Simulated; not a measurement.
**AlP: a line through a two-coordinate scan**

Aim: follow the energy of AlP (P6_3mc, No. 186; 8 atoms in the cell) along one coordinate, amplitude of mode 6 (85 cm⁻¹), with the other held at amplitude of mode 4 (85 cm⁻¹) = −0.623 Å.

Program: an electronic-structure code. Level of theory: DFT PBE, scalar-relativistic, plane waves, PAW. These are calculated values, not measurements.

7 further runs of the same task are left out: 7 set aside as unsound or not needed. Runs told in other sessions of the task aren't counted.

## Step 1: The starting structure

It takes space group P6_3mc (No. 186, hexagonal). Conventional cell: a = 3.887 Å, b = 3.887 Å, c = 6.380 Å, α = 90.00°, β = 90.00°, γ = 120.00°. Around Al (site symmetry 3m) lie 4 P at 2.38 to 2.39 Å. Around P (site symmetry 3m) lie 4 Al at 2.38 to 2.39 Å.

Coordinates:

```cif
data_structure
_symmetry_space_group_name_H-M 'P6_3mc'
_symmetry_Int_Tables_number 186
_cell_length_a 3.8874
_cell_length_b 3.8874
_cell_length_c 6.3803
_cell_angle_alpha 90.000
_cell_angle_beta 90.000
_cell_angle_gamma 120.000
_cell_volume 83.50
loop_
_atom_site_label
_atom_site_type_symbol
_atom_site_symmetry_multiplicity
_atom_site_Wyckoff_symbol
_atom_site_fract_x
_atom_site_fract_y
_atom_site_fract_z
_atom_site_occupancy
Al1 Al 2 b 0.33333 0.66667 0.00004 1
P1 P 2 b 0.33333 0.66667 0.37496 1
```

It goes back to an entry of the Materials Project, which need not be the stable form.

This cell was relaxed beforehand with the same method: volume 20.88 Å³/atom, gap on the mesh 2.00 eV.

## Step 2: What is varied

The energy is mapped over two normal modes frozen in (zone-centre modes of the cell shown, which folds in the wave vector (0, 0, 1/2) of the primitive cell).

First coordinate, amplitude of mode 4 (85 cm⁻¹), largest displacement: 11 values from −0.623 Å. Second coordinate, amplitude of mode 6 (85 cm⁻¹), largest displacement: 11 values from −0.623 Å.

Nothing else is relaxed (the cell and all other modes fixed). Energies count from the relaxed high-symmetry cell. Points are written as (first, second).

The modes come from a phonon run on the reference cell, made beforehand.

Displacement patterns for an amplitude of 1 (Å):

```csv
atom,x1,y1,z1,x2,y2,z2
Al1,0.168,0.000,0.000,0.000,0.168,0.000
Al2,-0.168,0.000,0.000,0.000,-0.168,0.000
Al3,0.992,0.000,0.000,0.000,0.992,0.000
Al4,-0.992,0.000,0.000,0.000,-0.992,0.000
P5,1.000,0.000,0.000,0.000,1.000,0.000
P6,-1.000,0.000,0.000,0.000,-1.000,0.000
P7,-0.094,0.000,0.000,0.000,-0.094,0.000
P8,0.094,0.000,0.000,0.000,0.094,0.000
```

## Step 3: Grid point (−0.623 Å, −0.498 Å)

File input.yaml:

```yaml
crystal:
  lattice:
    - [3.887439441, 0.0, 0.0]
    - [-1.9437197205, 3.3666213116, 0.0]
    - [0.0, 0.0, 12.7606898798]
  atoms:
    - { symbol: Al, position: [0.2940671323, 0.6418543993, 2.16503e-05] }
    - { symbol: Al, position: [0.3725995343, 0.691478934, 0.5000216503] }
    - { symbol: Al, position: [0.4341940806, 0.1864341729, 0.2500216503] }
    - { symbol: Al, position: [0.8991392527, 0.4802324937, 0.7500216503] }
    - { symbol: P, position: [0.0990528029, 0.5186250683, 0.1874783497] }
    - { symbol: P, position: [0.5676138637, 0.814708265, 0.6874783497] }
    - { symbol: P, position: [0.688761221, 0.3472948569, 0.4374783497] }
    - { symbol: P, position: [0.6445721123, 0.3193718098, 0.9374783497] }
basis:
  ecutwfc: 420
kpoints:
  mp_grid: { grid: [9, 9, 2] }
hamiltonian:
  xc: pbe
  pseudopotentials: { kind: paw, paw: { folder: soft_1 } }
scf:
  occupations: { method: gaussian, width: 0.05 }
output:
  forces: true
  stress: true
  eigenvalues: true
  write_density: true
  write_potential: true
  elf: true
  volumetric_format: npy
```

Launch:

```bash
dft run input.yaml --threads 2 --pin off --max-ram 4096MiB --backend cpu --events-out ev --progress --plain --runs-dir out
```

Output, shortened:

```text
Warning: RAYON_NUM_THREADS=2 ignored (pool sized by the plan → 2); use --threads N
[...]
Pseudopotentials: kind: paw
Pseudopotential: Al, paw, valence charge 3, recommended cutoff 420 eV (normal), <dir>
Pseudopotential: P, paw, valence charge 5, recommended cutoff 420 eV (normal), <dir>
Functional definition: PBE
[...]
Crystal: 8 atoms, lattice volume = 167.006 Å³
Basis set: ecut = 420 eV, 3307 PW (Γ), exchange–correlation on 54×54×180 points (8 copies of the dense FFT grid, shifted against one another)
Bands: 24, of which v1, the nominal top of the filled ones, is band 16 counted from 1 (15 counted from 0)
Symmetry: 1 space group operations
Space group: P1 (ITA 1), of the structure as read, at distance tolerance 5.5e-5 Å
k-points: 82 of 162 (time reversal used)
[...]
SCF iter   1: F=—  HF=-5177.819356 eV  |F-HF|=—  |Δ(HF+E_count)|=         —  Δρ=4.29e-2  dr2=4.28e0  ethr=3.10e-3  ⟨swp⟩=10.0  Hψ=14108  notcnv=0  defer=1
[...]
SCF iter   8: F=-5176.710512 eV  HF=-5176.710512 eV  |F-HF|=3.80e-10  |Δ(HF+E_count)|=   5.20e-7  Δρ=3.40e-6  dr2=4.28e-8  ethr=3.13e-10  ⟨swp⟩=20.0  Hψ=18306  notcnv=0
[...]
SCF converged after 8 iterations
Free energy (F): -5176.710512 eV
[...]
E sigma→0 (E₀):  -5176.710512 eV
Fermi energy:    5.813067 eV
[...]
--- Forces (eV/Å), atoms counted from 1 ---
  atom   1  Al     0.21636450     0.06455318     0.35761927
  atom   2  Al     0.13605666     0.00385909     0.28644833
  atom   3  Al     0.33833081     0.31867460     0.43747998
  atom   4  Al    -0.51267738    -0.35423573     0.41040708
  atom   5  P      0.73590474     0.52038945    -0.23227277
  atom   6  P     -0.45473218    -0.43817574    -0.23616575
  atom   7  P     -0.32612142    -0.13617700    -0.47592211
  atom   8  P     -0.13312773     0.02110895    -0.54763365
[...]
--- Stress (GPa, compression-positive) ---
       -1.652674      -1.353539       0.367676
       -1.353547      -1.113929       0.086729
        0.367674       0.086726      -2.098114
  P = ⅓ Tr σ = -1.6216 GPa (-16.216 kbar)
--- Band table (eV; the first three rows and the last of 82) ---
  k-point 0: bands = ["-6.5122", "-5.9105", "-5.8391", "-4.9030", "-0.4422", "1.7895", "1.9218", "4.0741", "4.1235", "4.2855", "4.3313", "4.3796", "4.5072", "4.6733", "4.9333", "5.4240", "7.3386", "7.5904", "7.9153", "8.0700", "9.0286", "9.1732", "9.3415", "9.5463"]
[...]
```

Wall time 41 s (2 threads of Arm Neoverse N1, shared host); peak memory 0.54 GiB.

Density in a lattice plane of the grid's cell (edges 3.89 and 12.76 Å, at 0.319 of the third edge), which holds P.

Values in e/Å³, 12 rows by 6 columns:
```
0.19 0.10 0.27 0.66 0.31 0.61
0.09 0.04 0.06 0.17 0.32 0.25
0.15 0.09 0.06 0.10 0.15 0.14
0.11 0.07 0.06 0.08 0.13 0.16
0.04 0.04 0.05 0.05 0.05 0.05
0.19 0.11 0.19 0.43 0.57 0.42
0.21 0.08 0.19 0.63 0.32 0.61
0.06 0.06 0.12 0.28 0.33 0.16
0.39 0.38 0.26 0.08 0.24 0.35
0.59 0.49 0.22 0.12 0.22 0.51
0.16 0.13 0.07 0.05 0.06 0.10
0.20 0.13 0.23 0.47 0.57 0.43
```
Columns run along the first of these edges and rows up along the second, over one cell in 6 and 12 even steps from the bottom left corner. Atoms in the plane (fractional): P at (0.69, 0.44), P at (0.64, 0.94).

ELF in the same plane.

Ten even steps from '0' (0.01) to '9' (0.94):
```
73696039
51388467
30048997
21002554
33112222
42222466
11111133
00100000
21233332
73488878
83487008
61168558
10159985
24545642
79950388
79972899
78742588
67410014
22223332
62588788
```
Columns run along the first of these edges and rows up along the second, over one cell in 8 and 20 even steps from the bottom left corner. Atoms in the plane (fractional): P at (0.69, 0.44), P at (0.64, 0.94).

Both are smooth fields of the valence electrons: close to the nuclei they are not physical.

The highest ELF values outside the cores: 0.95 on the Al–P line, 1.1 Å from Al.

On the map this point reads 1.04 eV.

## Step 4: The run at (−0.623 Å, −0.374 Å)

File input.yaml:

```yaml
crystal:
  lattice:
    - [3.887439441, 0.0, 0.0]
    - [-1.9437197205, 3.3666213116, 0.0]
    - [0.0, 0.0, 12.7606898798]
  atoms:
    - { symbol: Al, position: [0.2971686657, 0.6480574661, 2.16503e-05] }
    - { symbol: Al, position: [0.3694980009, 0.6852758672, 0.5000216503] }
    - { symbol: Al, position: [0.4525564757, 0.223158963, 0.2500216503] }
    - { symbol: Al, position: [0.8807768577, 0.4435077036, 0.7500216503] }
    - { symbol: P, position: [0.1175580027, 0.5556354679, 0.1874783497] }
    - { symbol: P, position: [0.5491086639, 0.7776978654, 0.6874783497] }
    - { symbol: P, position: [0.6870160306, 0.343804476, 0.4374783497] }
    - { symbol: P, position: [0.6463173028, 0.3228621907, 0.9374783497] }
basis:
  ecutwfc: 420
kpoints:
  mp_grid: { grid: [9, 9, 2] }
hamiltonian:
  xc: pbe
  pseudopotentials: { kind: paw, paw: { folder: soft_1 } }
scf:
  occupations: { method: gaussian, width: 0.05 }
output:
  forces: true
  stress: true
  eigenvalues: true
  write_density: true
  write_potential: true
  elf: true
  volumetric_format: npy
```

Launch:

```bash
dft run input.yaml --threads 2 --pin off --max-ram 4096MiB --backend cpu --events-out ev --progress --plain --runs-dir out
```

Output, shortened:

```text
Warning: RAYON_NUM_THREADS=2 ignored (pool sized by the plan → 2); use --threads N
[...]
[... 4 set-up lines as earlier in the session ...]
[...]
Crystal: 8 atoms, lattice volume = 167.006 Å³
Basis set: ecut = 420 eV, 3307 PW (Γ), exchange–correlation on 54×54×180 points (8 copies of the dense FFT grid, shifted against one another)
Bands: 24, of which v1, the nominal top of the filled ones, is band 16 counted from 1 (15 counted from 0)
[... 2 set-up lines as earlier in the session ...]
k-points: 82 of 162 (time reversal used)
[...]
SCF iter   1: F=—  HF=-5177.992467 eV  |F-HF|=—  |Δ(HF+E_count)|=         —  Δρ=4.30e-2  dr2=4.26e0  ethr=3.10e-3  ⟨swp⟩=10.0  Hψ=14131  notcnv=0
[...]
SCF converged after 8 iterations
Free energy (F): -5176.891097 eV
[...]
E sigma→0 (E₀):  -5176.891097 eV
Fermi energy:    5.818989 eV
[...]
--- Forces (eV/Å), atoms counted from 1 ---
  atom   1  Al     0.17715235     0.09662288     0.31140423
  atom   2  Al     0.09245137     0.04608013     0.24815657
  atom   3  Al     0.36995356     0.22625890     0.40050694
  atom   4  Al    -0.50333490    -0.29713692     0.37608827
  atom   5  P      0.69298538     0.40999248    -0.20349821
  atom   6  P     -0.48270931    -0.29586911    -0.20777485
  atom   7  P     -0.27319271    -0.15306349    -0.43217770
  atom   8  P     -0.07330852    -0.03288681    -0.49274964
[...]
--- Stress (GPa, compression-positive) ---
       -1.682662      -1.019411       0.297644
       -1.019419      -0.601911       0.159201
        0.297640       0.159197      -1.957375
  P = ⅓ Tr σ = -1.4140 GPa (-14.140 kbar)
--- Band table (eV; the first three rows and the last of 82) ---
[... band rows left out ...]
[...]
```

Wall time 41 s (2 threads of Arm Neoverse N1, shared host); peak memory 0.54 GiB.

Density in a lattice plane of the grid's cell (edges 3.89 and 12.76 Å, at 0.323 of the third edge), which holds P.

Ten even steps from ' ' (0.04 e/Å³) to '@' (0.70 e/Å³):
```
--..::**@@::##%%
..    --%%%%@@++
        --++++--
..        ::::..
....    ....    
....    ....::::
                
                
          ....  
::....::++####==
--....==@@--==@@
..    ::%%%%%%**
      ..==**==::
    ....::::::..
======::  ..--==
%%##++--..--++%%
**++::..  ..::++
::..          ..
..        ......
::....--**####==
```
Columns run along the first of these edges and rows up along the second, over one cell in 8 and 20 even steps from the bottom left corner. Atoms in the plane (fractional): P at (0.69, 0.44), P at (0.65, 0.94).

ELF in the same plane.

Values, 12 rows by 6 columns:
```
0.57 0.21 0.75 0.66 0.09 0.71
0.36 0.06 0.14 0.63 0.88 0.83
0.22 0.39 0.25 0.28 0.13 0.07
0.25 0.23 0.27 0.25 0.30 0.40
0.07 0.13 0.12 0.07 0.06 0.06
0.69 0.31 0.70 0.83 0.72 0.77
0.69 0.17 0.55 0.69 0.08 0.66
0.09 0.10 0.40 0.86 0.86 0.48
0.73 0.88 0.70 0.05 0.49 0.78
0.72 0.80 0.65 0.25 0.73 0.86
0.42 0.44 0.15 0.06 0.06 0.15
0.65 0.28 0.73 0.79 0.72 0.83
```
Columns run along the first of these edges and rows up along the second, over one cell in 6 and 12 even steps from the bottom left corner. Atoms in the plane (fractional): P at (0.69, 0.44), P at (0.65, 0.94).

Both are smooth fields of the valence electrons: close to the nuclei they are not physical.

Outside the cores ELF peaks at 0.94 on the P–Al line, 1.1 Å from P.

On the map this point reads 0.86 eV.

## Step 5: Point (−0.623 Å, −0.249 Å)

File input.yaml:

```yaml
crystal:
  lattice:
    - [3.887439441, 0.0, 0.0]
    - [-1.9437197205, 3.3666213116, 0.0]
    - [0.0, 0.0, 12.7606898798]
  atoms:
    - { symbol: Al, position: [0.3002701992, 0.654260533, 2.16503e-05] }
    - { symbol: Al, position: [0.3663964675, 0.6790728003, 0.5000216503] }
    - { symbol: Al, position: [0.4709188707, 0.2598837531, 0.2500216503] }
    - { symbol: Al, position: [0.8624144626, 0.4067829135, 0.7500216503] }
    - { symbol: P, position: [0.1360632025, 0.5926458675, 0.1874783497] }
    - { symbol: P, position: [0.5306034642, 0.7406874658, 0.6874783497] }
    - { symbol: P, position: [0.6852708401, 0.3403140951, 0.4374783497] }
    - { symbol: P, position: [0.6480624932, 0.3263525716, 0.9374783497] }
basis:
  ecutwfc: 420
kpoints:
  mp_grid: { grid: [9, 9, 2] }
hamiltonian:
  xc: pbe
  pseudopotentials: { kind: paw, paw: { folder: soft_1 } }
scf:
  occupations: { method: gaussian, width: 0.05 }
output:
  forces: true
  stress: true
  eigenvalues: true
```

Launch:

```bash
dft run input.yaml --threads 2 --pin off --max-ram 4096MiB --backend cpu --events-out ev --progress --plain --runs-dir out
```

Output, shortened:

```text
Warning: RAYON_NUM_THREADS=2 ignored (pool sized by the plan → 2); use --threads N
[...]
[... 4 set-up lines as earlier in the session ...]
[...]
Crystal: 8 atoms, lattice volume = 167.006 Å³
Basis set: ecut = 420 eV, 3307 PW (Γ), exchange–correlation on 54×54×180 points (8 copies of the dense FFT grid, shifted against one another)
Bands: 24, of which v1, the nominal top of the filled ones, is band 16 counted from 1 (15 counted from 0)
[... 2 set-up lines as earlier in the session ...]
k-points: 82 of 162 (time reversal used)
[...]
SCF iter   1: F=—  HF=-5178.116549 eV  |F-HF|=—  |Δ(HF+E_count)|=         —  Δρ=4.31e-2  dr2=4.25e0  ethr=3.10e-3  ⟨swp⟩=10.0  Hψ=14130  notcnv=0  defer=2
[...]
SCF converged after 8 iterations
Free energy (F): -5177.020434 eV
[...]
E sigma→0 (E₀):  -5177.020434 eV
Fermi energy:    5.833535 eV
[...]
--- Forces (eV/Å), atoms counted from 1 ---
  atom   1  Al     0.13552759     0.11797591     0.27011535
  atom   2  Al     0.04681295     0.08118875     0.22285051
  atom   3  Al     0.39704515     0.13018104     0.36510609
  atom   4  Al    -0.48741621    -0.22631358     0.34669362
  atom   5  P      0.65138762     0.29776501    -0.18128337
  atom   6  P     -0.51138017    -0.16528376    -0.18490115
  atom   7  P     -0.21638567    -0.15730235    -0.39749356
  atom   8  P     -0.01559466    -0.07821215    -0.44113402
[...]
--- Stress (GPa, compression-positive) ---
       -1.706756      -0.680495       0.209063
       -0.680502      -0.232498       0.215955
        0.209059       0.215950      -1.811888
  P = ⅓ Tr σ = -1.2504 GPa (-12.504 kbar)
--- Band table (eV; the first three rows and the last of 82) ---
[... band rows left out ...]
[...]
```

Run time: 30 s. Hardware: 2 threads of Arm Neoverse N1, shared host; peak memory 0.52 GiB.

On the map this point reads 0.73 eV.

## Step 6: Grid point (−0.623 Å, −0.125 Å)

File input.yaml:

```yaml
crystal:
  lattice:
    - [3.887439441, 0.0, 0.0]
    - [-1.9437197205, 3.3666213116, 0.0]
    - [0.0, 0.0, 12.7606898798]
  atoms:
    - { symbol: Al, position: [0.3033717326, 0.6604635998, 2.16503e-05] }
    - { symbol: Al, position: [0.3632949341, 0.6728697335, 0.5000216503] }
    - { symbol: Al, position: [0.4892812658, 0.2966085432, 0.2500216503] }
    - { symbol: Al, position: [0.8440520676, 0.3700581234, 0.7500216503] }
    - { symbol: P, position: [0.1545684023, 0.6296562671, 0.1874783497] }
    - { symbol: P, position: [0.5120982644, 0.7036770663, 0.6874783497] }
    - { symbol: P, position: [0.6835256497, 0.3368237142, 0.4374783497] }
    - { symbol: P, position: [0.6498076837, 0.3298429524, 0.9374783497] }
basis:
  ecutwfc: 420
kpoints:
  mp_grid: { grid: [9, 9, 2] }
hamiltonian:
  xc: pbe
  pseudopotentials: { kind: paw, paw: { folder: soft_1 } }
scf:
  occupations: { method: gaussian, width: 0.05 }
output:
  forces: true
  stress: true
  eigenvalues: true
```

Launch:

```bash
dft run input.yaml --threads 2 --pin off --max-ram 4096MiB --backend cpu --events-out ev --progress --plain --runs-dir out
```

Output, shortened:

```text
Warning: RAYON_NUM_THREADS=2 ignored (pool sized by the plan → 2); use --threads N
[...]
[... 4 set-up lines as earlier in the session ...]
[...]
Crystal: 8 atoms, lattice volume = 167.006 Å³
Basis set: ecut = 420 eV, 3307 PW (Γ), exchange–correlation on 54×54×180 points (8 copies of the dense FFT grid, shifted against one another)
Bands: 24, of which v1, the nominal top of the filled ones, is band 16 counted from 1 (15 counted from 0)
[... 2 set-up lines as earlier in the session ...]
k-points: 82 of 162 (time reversal used)
[...]
SCF iter   1: F=—  HF=-5178.191036 eV  |F-HF|=—  |Δ(HF+E_count)|=         —  Δρ=4.31e-2  dr2=4.24e0  ethr=3.10e-3  ⟨swp⟩=9.9  Hψ=14194  notcnv=0  defer=3
[...]
SCF converged after 8 iterations
Free energy (F): -5177.098000 eV
[...]
E sigma→0 (E₀):  -5177.098000 eV
Fermi energy:    5.858440 eV
[...]
--- Forces (eV/Å), atoms counted from 1 ---
  atom   1  Al     0.09171544     0.12695854     0.23783297
  atom   2  Al     0.00025420     0.10749336     0.21258291
  atom   3  Al     0.42169140     0.03450264     0.33829288
  atom   4  Al    -0.46735168    -0.14570098     0.32840179
  atom   5  P      0.61204735     0.18527727    -0.16764607
  atom   6  P     -0.54206999    -0.04373093    -0.16970713
  atom   7  P     -0.15793940    -0.15178961    -0.37850494
  atom   8  P      0.04164924    -0.11301106    -0.40130046
[...]
--- Stress (GPa, compression-positive) ---
       -1.722185      -0.340259       0.107762
       -0.340263      -0.010227       0.251958
        0.107759       0.251952      -1.704549
  P = ⅓ Tr σ = -1.1457 GPa (-11.457 kbar)
--- Band table (eV; the first three rows and the last of 82) ---
[... band rows left out ...]
[...]
```

Run time: 31 s. Hardware: 2 threads of Arm Neoverse N1, shared host; peak memory 0.52 GiB.

Energy on the map's scale: 0.65 eV.

## Step 7: Grid point (−0.623 Å, 0.000 Å)

File input.yaml:

```yaml
crystal:
  lattice:
    - [3.887439441, 0.0, 0.0]
    - [-1.9437197205, 3.3666213116, 0.0]
    - [0.0, 0.0, 12.7606898798]
  atoms:
    - { symbol: Al, position: [0.306473266, 0.6666666667, 2.16503e-05] }
    - { symbol: Al, position: [0.3601934007, 0.6666666667, 0.5000216503] }
    - { symbol: Al, position: [0.5076436608, 0.3333333333, 0.2500216503] }
    - { symbol: Al, position: [0.8256896725, 0.3333333333, 0.7500216503] }
    - { symbol: P, position: [0.1730736021, 0.6666666667, 0.1874783497] }
    - { symbol: P, position: [0.4935930646, 0.6666666667, 0.6874783497] }
    - { symbol: P, position: [0.6817804592, 0.3333333333, 0.4374783497] }
    - { symbol: P, position: [0.6515528741, 0.3333333333, 0.9374783497] }
basis:
  ecutwfc: 420
kpoints:
  mp_grid: { grid: [9, 9, 2] }
hamiltonian:
  xc: pbe
  pseudopotentials: { kind: paw, paw: { folder: soft_1 } }
scf:
  occupations: { method: gaussian, width: 0.05 }
output:
  forces: true
  stress: true
  eigenvalues: true
```

Launch:

```bash
dft run input.yaml --threads 2 --pin off --max-ram 4096MiB --backend cpu --events-out ev --progress --plain --runs-dir out
```

Output, shortened:

```text
Warning: RAYON_NUM_THREADS=2 ignored (pool sized by the plan → 2); use --threads N
[...]
[... 4 set-up lines as earlier in the session ...]
[...]
Crystal: 8 atoms, lattice volume = 167.006 Å³
Basis set: ecut = 420 eV, 3307 PW (Γ), exchange–correlation on 54×54×180 points (8 copies of the dense FFT grid, shifted against one another)
Bands: 24, of which v1, the nominal top of the filled ones, is band 16 counted from 1 (15 counted from 0)
Symmetry: 2 space group operations
Space group: Cc (ITA 9), of the structure as read, at distance tolerance 5.5e-5 Å
k-points: 50 of 162 (time reversal used)
[...]
SCF iter   1: F=—  HF=-5178.215866 eV  |F-HF|=—  |Δ(HF+E_count)|=         —  Δρ=4.32e-2  dr2=4.24e0  ethr=3.10e-3  ⟨swp⟩=9.8  Hψ=8633  notcnv=0  defer=2
[...]
SCF converged after 8 iterations
Free energy (F): -5177.123831 eV
[...]
E sigma→0 (E₀):  -5177.123831 eV
Fermi energy:    5.892728 eV
[...]
--- Forces (eV/Å), atoms counted from 1 ---
  atom   1  Al     0.04620423     0.12322396     0.21794391
  atom   2  Al    -0.04620423     0.12322396     0.21794391
  atom   3  Al     0.44508133    -0.05809890     0.32523233
  atom   4  Al    -0.44508133    -0.05809890     0.32523233
  atom   5  P      0.57555656     0.07211249    -0.16377605
  atom   6  P     -0.57555656     0.07211249    -0.16377605
  atom   7  P     -0.09944091    -0.13723822    -0.37941558
  atom   8  P      0.09944091    -0.13723822    -0.37941558
[...]
--- Stress (GPa, compression-positive) ---
       -1.727486       0.000000      -0.000000
        0.000000       0.063871       0.264284
       -0.000000       0.264277      -1.665215
  P = ⅓ Tr σ = -1.1096 GPa (-11.096 kbar)
--- Band table (eV; the first three rows and the last of 50) ---
[... band rows left out ...]
[...]
```

Run time: 20 s. Hardware: 2 threads of Arm Neoverse N1, shared host; peak memory 0.44 GiB.

That is 0.63 eV from the zero.

## Step 8: The line in numbers

| amplitude of mode 6 (85 cm⁻¹), largest displacement (Å) | step | energy (eV) | slope (eV per Å) | pressure (GPa) | band gap on the k-mesh (eV) | largest force on an atom (eV/Å) |
| --- | --- | --- | --- | --- | --- | --- |
| −0.623 | – | 1.27 | −2.04 | −1.85 | 0.61 | 1.03 |
| −0.498 | 3 | 1.04 | −1.65 | −1.62 | 0.78 | 0.93 |
| −0.374 | 4 | 0.86 | −1.25 | −1.41 | 0.94 | 0.83 |
| −0.249 | 5 | 0.73 | −0.83 | −1.25 | 1.09 | 0.74 |
| −0.125 | 6 | 0.65 | −0.41 | −1.15 | 1.21 | 0.66 |
| 0.000 | 7 | 0.63 | 0.00 | −1.11 | 1.31 | 0.60 |
| 0.125 | – | 0.65 | 0.41 | −1.15 | 1.21 | 0.66 |
| 0.249 | – | 0.73 | 0.83 | −1.25 | 1.09 | 0.74 |
| 0.374 | – | 0.86 | 1.25 | −1.41 | 0.94 | 0.83 |
| 0.498 | – | 1.04 | 1.65 | −1.62 | 0.78 | 0.93 |
| 0.623 | – | 1.27 | 2.04 | −1.85 | 0.61 | 1.03 |

Energies count from the relaxed high-symmetry cell. Rows without a step come from runs not printed here or follow by symmetry. Slopes come from the forces (and the stress, where the cell changes), not from differences of energies.

The lowest point computed on the line is at 0.000 Å, 0.63 eV from the zero. Energies and slopes round the minimum, fitted together, put the minimum at 0.0000 Å, with a curvature of about 3.3 eV per Å². The highest point computed, at −0.623 Å, lies 0.64 eV above the lowest. This is one cut through a surface in two coordinates; the map's lowest point lies off it.

These are semilocal Kohn-Sham gaps, which aren't the measured quantity. Such gaps usually fall short of the measured ones.
